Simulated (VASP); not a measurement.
# Electric field gradients: one k point for a small cell

A small cell has a large Brillouin zone, which one k point can't stand for.

Each of these inputs has this fault, where another one for the same material works. The last column compares the two results.

| Material | Functional | What happens |
|---|---|---|
| Ni, P6_3/mmc (no. 194) | PBE | Vzz off by up to 32.05 V/Å² |
| Zr, P6_3/mmc (no. 194) | LDA | Vzz off by up to 194.58 V/Å² |
| Al, P6_3/mmc (no. 194) | r2SCAN | Vzz off by up to 2073 % of the largest value |
| TiO₂, I4_1/amd (no. 141) | r2SCAN | Vzz off by up to 37.81 V/Å²; asymmetry off by up to 0.259 |
| MnO₂, P-3m1 (no. 164) | PBE | Vzz off by up to 353 % of the largest value |
| Ni₃Si, Pm-3m (no. 221) | PBE | Vzz off by up to 565 % of the largest value |
| PbS, Cmcm (no. 63) | LDA | Vzz off by up to 65 % of the largest value; asymmetry off by up to 0.490 |
| Bi₂Se₃, R-3m (no. 166) | PBEsol | Vzz off by up to 423 % of the largest value |

The input for Ni that works:

INCAR:
```
SYSTEM = Ni
GGA      = PE             ! functional
PREC     = Accurate       ! precision mode
ENCUT    = 400            ! plane-wave cutoff, eV
EDIFF    = 1E-7           ! SCF threshold, eV
LREAL    = .False.        ! projectors in reciprocal space
LASPH    = .True.         ! aspherical terms in the spheres
ALGO     = Normal         ! electronic algorithm
NELM     = 120            ! most SCF steps
LWAVE    = .False.        ! write WAVECAR
LCHARG   = .False.        ! write CHGCAR
ISMEAR   = 1              ! smearing method
SIGMA    = 0.1            ! smearing width, eV
ISPIN    = 2              ! spin polarisation
MAGMOM   = 1 1            ! initial moments
LORBIT   = 11             ! projections on sites
LMAXMIX  = 4              ! l up to which the mixer works
LEFG     = .True.       
QUAD_EFG = 162          
KPAR     = 2             
```

KPOINTS:
```
Automatic mesh
0
Gamma
  18 18 10
  0 0 0
```

POSCAR:
```
Ni
1.0
    2.4480228978      0.0000000000      0.0000000000
   -1.2240114489      2.1200500186      0.0000000000
    0.0000000000      0.0000000000      4.0728075700
Ni
2
Direct
    0.6666666667      0.3333333333      0.7500000000
    0.3333333333      0.6666666667      0.2500000000
```

Commands:
```
cat potpaw_PBE.64/Ni/POTCAR > POTCAR
mpirun -np 2 vasp_std > vasp.out
```

k mesh: 18 × 18 × 10 becomes 1 × 1 × 1.

The working inputs serve as the yardstick here. Their own meshes and cutoffs needn't be converged.

Cost: 24 timed runs behind this (inputs of 2 to 6 atoms) took 0.9 s to 68 min of wall time each (median 37 s), on 2 to 4 MPI ranks of various Intel Xeon processors. Among them: LDA relaxation (2 runs, 2 to 4 atoms), 4.8 to 11 min each on 2 to 4 MPI ranks; PBE relaxation (3 runs, 2 to 4 atoms), 4.8 to 20 min each on 2 to 4 MPI ranks; PBEsol relaxation (5 atoms), 31 min on 4 MPI ranks; r2SCAN relaxation (2 runs, 2 to 6 atoms), 21 to 68 min each on 2 to 4 MPI ranks. This isn't a like-for-like benchmark. The hosts were shared with other jobs, which can slow a run.
